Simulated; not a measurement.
# Cs2S: a trial structure relaxed, part 2 of 3

Aim: relax Cs2S from this start, structure listed in a database for this formula (Pnma, No. 62), and see where it ends.

DFT PBE, scalar-relativistic, plane waves, PAW.

## Step 3: The relaxation

input.yaml reads:

```yaml
crystal:
  lattice:
    - [8.67889093, 0.0, 0.0]
    - [0.0, 5.3896224, 0.0]
    - [0.0, 0.0, 10.50526095]
  atoms:
    - { symbol: Cs, position: [0.47579376, 0.75, 0.32887612] }
    - { symbol: Cs, position: [0.52420624, 0.25, 0.67112388] }
    - { symbol: Cs, position: [0.97579376, 0.75, 0.17112388] }
    - { symbol: Cs, position: [0.02420624, 0.25, 0.82887612] }
    - { symbol: Cs, position: [0.35515434, 0.75, 0.92590942] }
    - { symbol: Cs, position: [0.64484566, 0.25, 0.07409058] }
    - { symbol: Cs, position: [0.85515434, 0.75, 0.57409058] }
    - { symbol: Cs, position: [0.14484566, 0.25, 0.42590942] }
    - { symbol: S, position: [0.25470159, 0.75, 0.61089072] }
    - { symbol: S, position: [0.74529841, 0.25, 0.38910928] }
    - { symbol: S, position: [0.75470159, 0.75, 0.88910928] }
    - { symbol: S, position: [0.24529841, 0.25, 0.11089072] }
basis:
  ecutwfc: 420
kpoints:
  mp_grid: { grid: [4, 6, 4] }
hamiltonian:
  xc: pbe
scf:
  occupations: { method: gaussian, width: 0.02 }
output:
  forces: true
  stress: true
  eigenvalues: true
relax:
  adjacent_minimum: "off"
  f_tol: 0.01
  max_steps: 80
  cell: { stress_tol: 0.05 }
```

Run with:

```
$ dft run input.yaml --threads 1 --pin off --max-ram 2560MiB --backend cpu --events-out ev --progress --plain --runs-dir out
```

What it wrote:

```text
Warning: RAYON_NUM_THREADS=1 ignored (pool sized by the plan → 1); use --threads N
Engine: dft, aarch64-unknown-linux-gnu
Pseudopotentials: kind: paw
Pseudopotential: Cs, paw, valence charge 9, recommended cutoff 420 eV (normal), Cs.paw
Pseudopotential: S, paw, valence charge 6, recommended cutoff 420 eV (normal), S.paw
Functional definition: PBE
  parameter kappa = 0.804
  parameter beta = 0.06672455060314922
  exchange = pbe_x(kappa = kappa, mu = beta*pi^2/3)
  correlation = pbe_c(beta = beta)
Crystal: 12 atoms, lattice volume = 491.394 Å³
Basis set: ecut = 420 eV, 9569 PW (Γ), exchange–correlation on 120×80×144 points (8 copies of the dense FFT grid, shifted against one another)
Bands: 60, of which v1, the nominal top of the filled ones, is band 48 counted from 1 (47 counted from 0)
Symmetry: 8 space group operations
Space group: Pnma (ITA 62), of the structure as read, at distance tolerance 7.9e-5 Å
k-points: 36 of 96
Non-local potential: Cs, projectors of the file, l = 0: 3, l = 1: 2, l = 2: 2, l = 3: 2
Non-local potential: S, projectors of the file, l = 0: 2, l = 1: 2, l = 2: 2
PAW form: soft (Blöchl's): semilocal exchange-correlation on the pseudo side does not see the compensation charge
PAW one-centre angular grid: Cs, 194 points (default); XC on 64 Gauss nodes
PAW one-centre angular grid: S, 110 points (default); XC on 64 Gauss nodes
Initial density: superposition of atomic densities (neutral atoms: chi_scale 0, normalization atom), corrected by the library's trained network
Initial wavefunctions: pseudopotential atomic-orbital guess
Functional: x = pbe(κ = 0.804, μ = 0.2195149727645171), c = pbe(β = 0.06672455060314922)
SCF iter   1: F=—  HF=-48986.368513 eV  |F-HF|=—  |Δ(HF+E_count)|=         —  Δρ=4.90e-4  dr2=1.35e-3  ethr=1.77e-3  ⟨swp⟩=14.9  Hψ=13349  notcnv=0  defer=5
preconditioner: auto → Resta (q_TF=auto, 2.078 Å⁻¹)  ε∞=3.3  [insulator: Δε(μ)=2.196 eV  Ē_g=9.858 eV  σ=0.020 eV  W_gap=1.00  n_scr=72 (ndim 8)  ℏωp=15.0 eV  f_vac=0.005  D(μ)=0.00/eV (n_scr^D=0)  ε∞_Penn≈3.3]
SCF iter   2: F=—  HF=-48986.370449 eV  |F-HF|=—  |Δ(HF+E_count)|=   1.94e-3  Δρ=2.72e-4  dr2=4.51e-4  ethr=1.41e-6  ⟨swp⟩=3.0  Hψ=4898  notcnv=0  defer=158
SCF iter   3: F=—  HF=-48986.371075 eV  |F-HF|=—  |Δ(HF+E_count)|=   6.26e-4  Δρ=5.12e-5  dr2=1.83e-5  ethr=4.69e-7  ⟨swp⟩=2.0  Hψ=3643  notcnv=0  defer=158
SCF iter   4: F=—  HF=-48986.371262 eV  |F-HF|=—  |Δ(HF+E_count)|=   1.87e-4  Δρ=2.11e-5  dr2=4.58e-6  ethr=1.91e-8  ⟨swp⟩=2.0  Hψ=3410  notcnv=0  defer=158
SCF iter   5: F=—  HF=-48986.371264 eV  |F-HF|=—  |Δ(HF+E_count)|=   2.72e-6  Δρ=7.14e-6  dr2=4.04e-7  ethr=4.77e-9  ⟨swp⟩=2.0  Hψ=3410  notcnv=0  defer=158
SCF iter   6: F=-48986.371265 eV  HF=-48986.371265 eV  |F-HF|=2.81e-8  |Δ(HF+E_count)|=   4.39e-7  Δρ=1.38e-6  dr2=1.37e-8  ethr=1.04e-10  ⟨swp⟩=12.4  Hψ=10399  notcnv=0
SCF 1 converged in 6 iterations: F = -48986.371265 eV  dr2 = 1.37e-8
relax step   1: F+E_penalty+E_count = -48986.37126488 eV  Δ(F+E_penalty+E_count) = +0.000e0 eV  max|allowed force component| = 3.983e-2 eV/Å  Δτ_max = 0.0000 Å  P = +0.345 GPa  Ω = 491.394 Å³  (6 SCF iters, dr2 threshold 1.00e-7 eV, accepted)
Crystal: 12 atoms, lattice volume = 496.970 Å³
Basis set: ecut = 420 eV, 9701 PW (Γ), exchange–correlation on 120×80×144 points (8 copies of the dense FFT grid, shifted against one another)
Initial density: handed on by an earlier stage of this run
Initial wavefunctions: those handed on with the density
iter 1 solved again at ethr=1.65e-6 eV; its pass at ethr=3.10e-3 eV (dr2=1.58e-3 eV) is discarded
SCF iter   1: F=—  HF=-48986.384330 eV  |F-HF|=—  |Δ(HF+E_count)|=         —  Δρ=4.02e-4  dr2=1.58e-3  ethr=1.65e-6  ⟨swp⟩=4.0  Hψ=12272  notcnv=0
preconditioner: auto → Resta (q_TF=auto, 2.074 Å⁻¹)  ε∞=3.3  [insulator: Δε(μ)=2.161 eV  Ē_g=9.845 eV  σ=0.020 eV  W_gap=1.00  n_scr=72 (ndim 8)  ℏωp=14.9 eV  f_vac=0.004  D(μ)=0.00/eV (n_scr^D=0)  ε∞_Penn≈3.3]
SCF iter   2: F=—  HF=-48986.384019 eV  |F-HF|=—  |Δ(HF+E_count)|=   3.11e-4  Δρ=1.83e-4  dr2=2.57e-4  ethr=1.65e-6  ⟨swp⟩=2.1  Hψ=2750  notcnv=0
SCF iter   3: F=—  HF=-48986.384204 eV  |F-HF|=—  |Δ(HF+E_count)|=   1.84e-4  Δρ=4.44e-5  dr2=1.30e-5  ethr=2.68e-7  ⟨swp⟩=2.3  Hψ=3423  notcnv=0
SCF iter   4: F=—  HF=-48986.384210 eV  |F-HF|=—  |Δ(HF+E_count)|=   5.90e-6  Δρ=1.28e-5  dr2=1.70e-6  ethr=1.35e-8  ⟨swp⟩=2.9  Hψ=3622  notcnv=0
SCF iter   5: F=-48986.384210 eV  HF=-48986.384210 eV  |F-HF|=8.72e-8  |Δ(HF+E_count)|=   2.30e-7  Δρ=3.92e-6  dr2=1.27e-7  ethr=4.39e-10  ⟨swp⟩=8.9  Hψ=10296  notcnv=0
SCF 2 converged in 5 iterations: F = -48986.384210 eV  dr2 = 1.27e-7
relax step   2: F+E_penalty+E_count = -48986.38421002 eV  Δ(F+E_penalty+E_count) = -1.295e-2 eV  max|allowed force component| = 2.691e-2 eV/Å  Δτ_max = 0.0177 Å  P = +0.195 GPa  Ω = 496.970 Å³  energy of the carried Pulay correction = -1.632e-5 eV  (5 SCF iters, dr2 threshold 4.22e-7 eV, accepted)
Crystal: 12 atoms, lattice volume = 505.980 Å³
Basis set: ecut = 420 eV, 9885 PW (Γ), exchange–correlation on 120×80×144 points (8 copies of the dense FFT grid, shifted against one another)
iter 1 solved again at ethr=6.53e-6 eV; its pass at ethr=3.10e-3 eV (dr2=6.27e-3 eV) is discarded
SCF iter   1: F=—  HF=-48986.396398 eV  |F-HF|=—  |Δ(HF+E_count)|=         —  Δρ=9.15e-4  dr2=6.17e-3  ethr=6.53e-6  ⟨swp⟩=3.3  Hψ=12856  notcnv=0
preconditioner: auto → Resta (q_TF=auto, 2.068 Å⁻¹)  ε∞=3.3  [insulator: Δε(μ)=2.113 eV  Ē_g=9.828 eV  σ=0.020 eV  W_gap=1.00  n_scr=72 (ndim 8)  ℏωp=14.8 eV  f_vac=0.007  D(μ)=0.00/eV (n_scr^D=0)  ε∞_Penn≈3.3]
SCF iter   2: F=—  HF=-48986.395546 eV  |F-HF|=—  |Δ(HF+E_count)|=   8.52e-4  Δρ=4.72e-4  dr2=1.60e-3  ethr=6.43e-6  ⟨swp⟩=2.0  Hψ=3405  notcnv=0
SCF iter   3: F=—  HF=-48986.395482 eV  |F-HF|=—  |Δ(HF+E_count)|=   6.38e-5  Δρ=9.47e-5  dr2=8.13e-5  ethr=1.66e-6  ⟨swp⟩=2.7  Hψ=3889  notcnv=0
SCF iter   4: F=—  HF=-48986.395549 eV  |F-HF|=—  |Δ(HF+E_count)|=   6.73e-5  Δρ=3.22e-5  dr2=1.04e-5  ethr=8.47e-8  ⟨swp⟩=2.4  Hψ=3598  notcnv=0
SCF iter   5: F=—  HF=-48986.395552 eV  |F-HF|=—  |Δ(HF+E_count)|=   2.61e-6  Δρ=1.05e-5  dr2=9.10e-7  ethr=1.08e-8  ⟨swp⟩=2.0  Hψ=3600  notcnv=0
SCF iter   6: F=-48986.395553 eV  HF=-48986.395553 eV  |F-HF|=7.15e-8  |Δ(HF+E_count)|=   1.15e-6  Δρ=2.21e-6  dr2=4.45e-8  ethr=1.43e-10  ⟨swp⟩=9.1  Hψ=10298  notcnv=0
SCF 3 converged in 6 iterations: F = -48986.395553 eV  dr2 = 4.45e-8
relax step   3: F+E_penalty+E_count = -48986.39555290 eV  Δ(F+E_penalty+E_count) = -1.134e-2 eV  max|allowed force component| = 1.346e-2 eV/Å  Δτ_max = 0.0399 Å  P = +0.000 GPa  Ω = 505.980 Å³  energy of the carried Pulay correction = -4.231e-5 eV  (6 SCF iters, dr2 threshold 1.37e-7 eV, accepted)
Crystal: 12 atoms, lattice volume = 507.198 Å³
Basis set: ecut = 420 eV, 9937 PW (Γ), exchange–correlation on 120×80×144 points (8 copies of the dense FFT grid, shifted against one another)
iter 1 solved again at ethr=3.28e-6 eV; its pass at ethr=3.10e-3 eV (dr2=3.15e-3 eV) is discarded
SCF iter   1: F=—  HF=-48986.397782 eV  |F-HF|=—  |Δ(HF+E_count)|=         —  Δρ=7.44e-4  dr2=3.24e-3  ethr=3.28e-6  ⟨swp⟩=3.1  Hψ=11035  notcnv=0
preconditioner: auto → Resta (q_TF=auto, 2.067 Å⁻¹)  ε∞=3.3  [insulator: Δε(μ)=2.113 eV  Ē_g=9.823 eV  σ=0.020 eV  W_gap=1.00  n_scr=72 (ndim 8)  ℏωp=14.7 eV  f_vac=0.006  D(μ)=0.00/eV (n_scr^D=0)  ε∞_Penn≈3.3]
SCF iter   2: F=—  HF=-48986.397367 eV  |F-HF|=—  |Δ(HF+E_count)|=   4.15e-4  Δρ=3.68e-4  dr2=8.27e-4  ethr=3.28e-6  ⟨swp⟩=2.0  Hψ=2592  notcnv=0
SCF iter   3: F=—  HF=-48986.397391 eV  |F-HF|=—  |Δ(HF+E_count)|=   2.40e-5  Δρ=7.85e-5  dr2=5.74e-5  ethr=8.61e-7  ⟨swp⟩=2.5  Hψ=3717  notcnv=0
SCF iter   4: F=—  HF=-48986.397367 eV  |F-HF|=—  |Δ(HF+E_count)|=   2.40e-5  Δρ=1.49e-5  dr2=2.02e-6  ethr=5.98e-8  ⟨swp⟩=2.6  Hψ=3605  notcnv=0
SCF iter   5: F=—  HF=-48986.397347 eV  |F-HF|=—  |Δ(HF+E_count)|=   2.07e-5  Δρ=5.83e-6  dr2=3.18e-7  ethr=2.11e-9  ⟨swp⟩=2.0  Hψ=3687  notcnv=0
SCF iter   6: F=—  HF=-48986.397347 eV  |F-HF|=—  |Δ(HF+E_count)|=   1.16e-7  Δρ=1.96e-6  dr2=3.46e-8  ethr=3.32e-10  ⟨swp⟩=2.0  Hψ=3600  notcnv=0
SCF iter   7: F=-48986.397347 eV  HF=-48986.397347 eV  |F-HF|=3.18e-9  |Δ(HF+E_count)|=   2.12e-8  Δρ=4.46e-7  dr2=1.48e-9  ethr=1.18e-11  ⟨swp⟩=7.1  Hψ=9283  notcnv=0
SCF 4 converged in 7 iterations: F = -48986.397347 eV  dr2 = 1.48e-9
relax step   4: F+E_penalty+E_count = -48986.39734682 eV  Δ(F+E_penalty+E_count) = -1.794e-3 eV  max|allowed force component| = 6.403e-3 eV/Å  Δτ_max = 0.0347 Å  P = -0.000 GPa  Ω = 507.198 Å³  energy of the carried Pulay correction = -4.579e-5 eV  (7 SCF iters, dr2 threshold 1.13e-8 eV, accepted)
Crystal: 12 atoms, lattice volume = 507.248 Å³
Basis set: ecut = 420 eV, 9949 PW (Γ), exchange–correlation on 120×80×144 points (8 copies of the dense FFT grid, shifted against one another)
iter 1 solved again at ethr=5.26e-7 eV; its pass at ethr=3.10e-3 eV (dr2=5.05e-4 eV) is discarded
SCF iter   1: F=—  HF=-48986.397687 eV  |F-HF|=—  |Δ(HF+E_count)|=         —  Δρ=2.71e-4  dr2=5.23e-4  ethr=5.26e-7  ⟨swp⟩=3.0  Hψ=11630  notcnv=0
preconditioner: auto → Resta (q_TF=auto, 2.067 Å⁻¹)  ε∞=3.3  [insulator: Δε(μ)=2.112 eV  Ē_g=9.821 eV  σ=0.020 eV  W_gap=1.00  n_scr=72 (ndim 8)  ℏωp=14.7 eV  f_vac=0.005  D(μ)=0.00/eV (n_scr^D=0)  ε∞_Penn≈3.3]
SCF iter   2: F=—  HF=-48986.397598 eV  |F-HF|=—  |Δ(HF+E_count)|=   8.94e-5  Δρ=1.30e-4  dr2=1.03e-4  ethr=5.26e-7  ⟨swp⟩=2.0  Hψ=2592  notcnv=0
SCF iter   3: F=—  HF=-48986.397596 eV  |F-HF|=—  |Δ(HF+E_count)|=   1.48e-6  Δρ=2.94e-5  dr2=6.76e-6  ethr=1.07e-7  ⟨swp⟩=2.3  Hψ=3053  notcnv=0
SCF iter   4: F=—  HF=-48986.397514 eV  |F-HF|=—  |Δ(HF+E_count)|=   8.23e-5  Δρ=6.85e-6  dr2=4.31e-7  ethr=7.04e-9  ⟨swp⟩=2.6  Hψ=3674  notcnv=0
SCF iter   5: F=—  HF=-48986.397514 eV  |F-HF|=—  |Δ(HF+E_count)|=   1.32e-7  Δρ=2.70e-6  dr2=6.93e-8  ethr=4.49e-10  ⟨swp⟩=2.0  Hψ=3601  notcnv=0
SCF iter   6: F=—  HF=-48986.397514 eV  |F-HF|=—  |Δ(HF+E_count)|=   4.09e-8  Δρ=6.49e-7  dr2=3.98e-9  ethr=7.22e-11  ⟨swp⟩=2.0  Hψ=3600  notcnv=0
SCF iter   7: F=—  HF=-48986.397514 eV  |F-HF|=—  |Δ(HF+E_count)|=   7.20e-9  Δρ=1.55e-7  dr2=2.13e-10  ethr=4.14e-12  ⟨swp⟩=2.0  Hψ=3606  notcnv=0
SCF iter   8: F=-48986.397514 eV  HF=-48986.397514 eV  |F-HF|=2.91e-11  |Δ(HF+E_count)|=  4.73e-10  Δρ=3.28e-8  dr2=8.32e-12  ethr=1.00e-12  ⟨swp⟩=5.8  Hψ=8379  notcnv=0
SCF 5 converged in 8 iterations: F = -48986.397514 eV  dr2 = 8.32e-12
relax step   5: F+E_penalty+E_count = -48986.39751392 eV  Δ(F+E_penalty+E_count) = -1.671e-4 eV  max|allowed force component| = 4.616e-3 eV/Å  Δτ_max = 0.0120 Å  P = +0.013 GPa  Ω = 507.248 Å³  energy of the carried Pulay correction = -4.594e-5 eV  (8 SCF iters, accepted)
Initial wavefunctions: pseudopotential atomic-orbital guess (no wavefunctions were taken with the density)
iter 1 solved again at ethr=4.34e-7 eV; its pass at ethr=3.10e-3 eV (dr2=4.17e-4 eV) is discarded
SCF iter   1: F=—  HF=-48986.397636 eV  |F-HF|=—  |Δ(HF+E_count)|=         —  Δρ=3.93e-6  dr2=6.74e-9  ethr=4.34e-7  ⟨swp⟩=4.2  Hψ=18816  notcnv=0
eigensolver tolerance schedule: the retry pair's looser diagonalisation over-reported the residual by 61830.41 of it (diagonalisation noise at an unbounded share of the residual, at the tolerance the schedule requests for it); recorded, not acted on — ethr = c·dr2/N_el stays at c = 1.0e-1
preconditioner: auto → Resta (q_TF=auto, 2.067 Å⁻¹)  ε∞=3.3  [insulator: Δε(μ)=2.112 eV  Ē_g=9.820 eV  σ=0.020 eV  W_gap=1.00  n_scr=72 (ndim 8)  ℏωp=14.7 eV  f_vac=0.005  D(μ)=0.00/eV (n_scr^D=0)  ε∞_Penn≈3.3]
SCF iter   2: F=—  HF=-48986.397553 eV  |F-HF|=—  |Δ(HF+E_count)|=   8.29e-5  Δρ=2.10e-6  dr2=2.31e-9  ethr=7.02e-12  ⟨swp⟩=4.0  Hψ=5971  notcnv=0
SCF iter   3: F=—  HF=-48986.397553 eV  |F-HF|=—  |Δ(HF+E_count)|=   3.35e-7  Δρ=9.58e-7  dr2=4.02e-10  ethr=2.41e-12  ⟨swp⟩=2.0  Hψ=3600  notcnv=0
SCF iter   4: F=-48986.397553 eV  HF=-48986.397553 eV  |F-HF|=2.91e-11  |Δ(HF+E_count)|=   8.46e-8  Δρ=5.47e-8  dr2=1.43e-11  ethr=1.00e-12  ⟨swp⟩=7.4  Hψ=8904  notcnv=0
SCF 6 converged in 4 iterations: F = -48986.397553 eV  dr2 = 1.43e-11
relax step   6: F+E_penalty+E_count = -48986.39755306 eV  Δ(F+E_penalty+E_count) = -3.914e-5 eV  max|allowed force component| = 4.616e-3 eV/Å  Δτ_max = 0.0000 Å  P = +0.013 GPa  Ω = 507.248 Å³  stress off target by 2.89e-2 GPa  SCF on the basis re-selected at this cell (its energy is not comparable with the rows above)  (4 SCF iters)
basis re-selected at this cell: Δ(F+E_penalty+E_count) = -3.914e-5 eV, ΔP = +0.000 GPa vs the last step (what re-selecting the basis moved, of the pressure what is left beyond the Pulay correction that the steps carried, after the strain that the cell walked since its last selection, with what the two solves' SCF thresholds leave and, on support functions, any second-order correction that the steps lacked; it is no measure of the basis error at this ecutwfc). This SCF's stress stands 2.89e-2 GPa from its target on what of the cell is left free (relax.cell.stress_tol is 5.00e-2 GPa) and its largest allowed force component is 4.62e-3 eV/Å (relax.f_tol is 1.00e-2 eV/Å): within both
SCF converged after 4 iterations
Free energy (F): -48986.397553 eV
Harris-Foulkes:  -48986.397553 eV  (|F-HF|=2.91e-11)
Internal energy: -48986.397553 eV  (E = F + TS)
E sigma→0 (E₀):  -48986.397553 eV
Fermi energy:    5.660242 eV
--- Per-component energies (eV) ---
  E_band       = -382.520824
  E_kinetic    = 1568.407911
  E_local      = -2351.923880  (includes V_loc(G=0)·N_el)
  E_nonlocal   = 354.213246
  E_hartree    = 800.474726
  E_xc         = -1788.577492
  E_vxc        = -1368.891576  (∫ρ·V_xc dr)
  E_paw        = -42934.607658  (= ΣΔE_a)
  E_vpaw       = -185.276043  (= ΣTr[D̂ρ^β])
  E_aug_tail   = -0.000005  (compensation charges beyond the density's cutoff)
  E_ewald      = -4634.384401
  E_smearing   = -0.000000  (= −TS)
  E_closure    = 0.000000  (closes the sum)
  Σ components = -48986.397553   (vs F -48986.397553, Δ=0.00e0)
--- Forces (eV/Å), atoms counted from 1 ---
  atom   1  Cs     0.00321670    -0.00000000    -0.00330214
  atom   2  Cs    -0.00321670     0.00000000     0.00330214
  atom   3  Cs     0.00321670     0.00000000     0.00330214
  atom   4  Cs    -0.00321670     0.00000000    -0.00330214
  atom   5  Cs     0.00331083     0.00000000     0.00461616
  atom   6  Cs    -0.00331083    -0.00000000    -0.00461616
  atom   7  Cs     0.00331083     0.00000000    -0.00461616
  atom   8  Cs    -0.00331083    -0.00000000     0.00461616
  atom   9  S      0.00114099    -0.00000000     0.00184161
  atom  10  S     -0.00114099     0.00000000    -0.00184161
  atom  11  S      0.00114099    -0.00000000    -0.00184161
  atom  12  S     -0.00114099     0.00000000     0.00184161
  max |Σ_I F_I| component: 2.17e-18 eV/Å
--- Stress (GPa, compression-positive) ---
        0.002657      -0.000000       0.000000
       -0.000000       0.007243       0.000000
        0.000000       0.000000       0.028858
  P = ⅓ Tr σ = 0.0129 GPa (0.129 kbar)
--- Band table (eV; the first three rows and the last of 36) ---
  k-point 0: bands = ["-16.9907", "-16.9512", "-16.9416", "-16.9214", "-16.6667", "-16.6424", "-16.5847", "-16.5782", "-5.4845", "-5.4209", "-5.4199", "-5.1432", "-4.1563", "-4.1170", "-4.0532", "-3.9469", "-3.8391", "-3.8058", "-3.7999", "-3.7788", "-3.7521", "-3.7223", "-3.7138", "-3.6686", "-3.6470", "-3.6421", "-3.6409", "-3.4274", "-3.3813", "-3.2806", "-3.2729", "-3.2489", "-3.2179", "-3.1910", "-3.1580", "-3.1553", "4.0331", "4.0654", "4.0791", "4.2124", "4.2190", "4.2210", "4.2491", "4.3024", "4.3043", "4.3430", "4.4955", "4.6042", "6.7163", "7.3352", "7.8984", "8.0042", "8.0904", "8.3534", "8.3803", "8.4717", "8.5539", "8.6865", "8.8211", "9.1724"]
  k-point 1: bands = ["-16.9859", "-16.9596", "-16.9365", "-16.9236", "-16.6629", "-16.6458", "-16.5836", "-16.5790", "-5.4919", "-5.4371", "-5.3628", "-5.1747", "-4.1694", "-4.0927", "-4.0905", "-3.9237", "-3.9117", "-3.8270", "-3.7796", "-3.7538", "-3.7467", "-3.7379", "-3.7312", "-3.6911", "-3.6499", "-3.5959", "-3.5486", "-3.4743", "-3.3347", "-3.3217", "-3.2983", "-3.2331", "-3.2174", "-3.1811", "-3.1640", "-3.1395", "4.0190", "4.0446", "4.1317", "4.1586", "4.1995", "4.2005", "4.2189", "4.3092", "4.3280", "4.4256", "4.4656", "4.5654", "6.9745", "7.4747", "7.9244", "7.9561", "8.0003", "8.1977", "8.3312", "8.3360", "8.4335", "8.5728", "8.9344", "9.0006"]
  k-point 2: bands = ["-16.9738", "-16.9738", "-16.9294", "-16.9294", "-16.6541", "-16.6541", "-16.5812", "-16.5812", "-5.4724", "-5.4724", "-5.2599", "-5.2599", "-4.1530", "-4.1530", "-4.0238", "-4.0238", "-3.8430", "-3.8430", "-3.7894", "-3.7894", "-3.7382", "-3.7382", "-3.7354", "-3.7354", "-3.5519", "-3.5519", "-3.5166", "-3.5166", "-3.3510", "-3.3510", "-3.2755", "-3.2755", "-3.1698", "-3.1698", "-3.1575", "-3.1575", "4.0094", "4.0094", "4.1624", "4.1624", "4.1704", "4.1704", "4.2571", "4.2571", "4.4433", "4.4433", "4.4608", "4.4608", "7.5713", "7.5713", "7.8312", "7.8312", "7.9441", "7.9441", "8.2059", "8.2059", "8.3987", "8.3987", "8.9263", "8.9263"]
  k-point 35: bands = ["-16.9413", "-16.9413", "-16.9413", "-16.9413", "-16.6230", "-16.6230", "-16.6230", "-16.6230", "-5.4451", "-5.4451", "-5.4451", "-5.4451", "-4.1006", "-4.1006", "-4.1006", "-4.1006", "-3.9044", "-3.9044", "-3.9044", "-3.9044", "-3.7430", "-3.7430", "-3.7430", "-3.7430", "-3.5137", "-3.5137", "-3.5137", "-3.5137", "-3.2484", "-3.2484", "-3.2484", "-3.2484", "-3.1734", "-3.1734", "-3.1734", "-3.1734", "4.0696", "4.0696", "4.0696", "4.0696", "4.3778", "4.3778", "4.3778", "4.3778", "4.4626", "4.4626", "4.4626", "4.4626", "8.2858", "8.2858", "8.2858", "8.2858", "8.4757", "8.4757", "8.4757", "8.4757", "9.1423", "9.1423", "9.1423", "9.1423"]
--- Relaxed structure (5 steps of the walk, 5 accepted, 1 SCFs on fresh bases) ---
  F+E_penalty+E_count = -48986.39755306 eV   max|allowed force component| = 4.616e-3 eV/Å   (the final SCF, on the basis selected at the relaxed cell)
  cell:  # Å, volume = 507.2482 Å³
    - [8.799897701803486, -5.2953778219245695e-34, 3.4420323145810396e-34]
    - [9.865802061474925e-35, 5.462729202216283, -3.94618045741966e-34]
    - [4.166367333643438e-34, -7.691755077495577e-34, 10.551963002778399]
  atoms:
    - { symbol: Cs, position: [0.48287060895973904, 0.75, 0.3346016328372274] }
    - { symbol: Cs, position: [0.5171293910402609, 0.25, 0.6653983671627725] }
    - { symbol: Cs, position: [0.9828706089597391, 0.75, 0.16539836716277254] }
    - { symbol: Cs, position: [0.017129391040260896, 0.25, 0.8346016328372275] }
    - { symbol: Cs, position: [0.3575159829260169, 0.75, 0.92113169242058] }
    - { symbol: Cs, position: [0.6424840170739832, 0.25, 0.0788683075794199] }
    - { symbol: Cs, position: [0.8575159829260168, 0.75, 0.5788683075794201] }
    - { symbol: Cs, position: [0.14248401707398314, 0.25, 0.42113169242057996] }
    - { symbol: S, position: [0.2553661627067873, 0.75, 0.6044780113868584] }
    - { symbol: S, position: [0.7446338372932128, 0.25, 0.3955219886131416] }
    - { symbol: S, position: [0.7553661627067872, 0.75, 0.8955219886131416] }
    - { symbol: S, position: [0.24463383729321264, 0.25, 0.10447801138685839] }
```

Wall time 7.7 min (1 thread of Arm Neoverse V1, shared host); peak memory 1.1 GiB.

Relaxation path:

| step | energy from step 1 (eV/cell) | largest force component (eV/Å) | pressure (GPa) | volume (Å³) |
| --- | --- | --- | --- | --- |
| 1 | 0.0000 | 0.0398 | 0.35 | 491.39 |
| 2 | -0.0129 | 0.0269 | 0.20 | 496.97 |
| 3 | -0.0243 | 0.0135 | 0.00 | 505.98 |
| 4 | -0.0261 | 0.0064 | 0.00 | 507.20 |
| 5 | -0.0262 | 0.0046 | 0.01 | 507.25 |
| 6 | -0.0263 | 0.0046 | 0.01 | 507.25 |

Step 1 is the start. Step 6 repeats the geometry before it on a plane-wave basis chosen anew for that cell, so its energy need not be comparable with the rows above.

|  | before | after | change |
| --- | --- | --- | --- |
| a (Å) | 8.679 | 8.800 | +1.4 % |
| b (Å) | 5.390 | 5.463 | +1.4 % |
| c (Å) | 10.505 | 10.552 | +0.4 % |
| volume (Å³/atom) | 40.95 | 42.27 | +3.2 % |
| shortest distance (Å) | 3.422 | 3.460 | +1.1 % |
| space group (0.01 Å) | Pnma | Pnma | same |

Forces and stress were held to the start's 8 operations: a distortion of lower symmetry was not tested.

[end of part 2 of 3]
